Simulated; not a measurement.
Al2Pt: the effect of functional

The system is Al2Pt.

```
Pt Al
1.0
     0.00000    2.93517    2.93517
     2.93517    0.00000    2.93517
     2.93517    2.93517    0.00000
Pt Al
1 2
Direct
  0.00000 0.00000 0.00000
  0.75000 0.75000 0.75000
  0.25000 0.25000 0.25000
```

The cell isn't the ideal one: volume scaled by 0.98.

Alike in all runs:

- Program: an electronic-structure code
- Task: single point
- Potentials or basis: all-electron LAPW, scalar-relativistic
- Cutoff: 240 eV (chosen from the basis error)
- Basis error allowed: 0.002 eV/atom
- k mesh: 8 × 8 × 8
- Occupations: fermi-dirac, width 0.05 eV
- Spin: no spin polarisation

```tsv
functional	pressure (GPa)
LDA	-1.2
PBEsol	1.9
r2SCAN	?
```

Task: What does the run with functional r2SCAN give?

Result: Pressure 2.7 GPa.

Runs at the PBE level aren't shown here.

Time and hardware: 3 timed runs behind this (inputs of 3 atoms) took 7.2 to 8.9 s of wall time each, on 2 threads of Arm Neoverse V1. The hosts were shared, so the times are rough. The program was a development build.
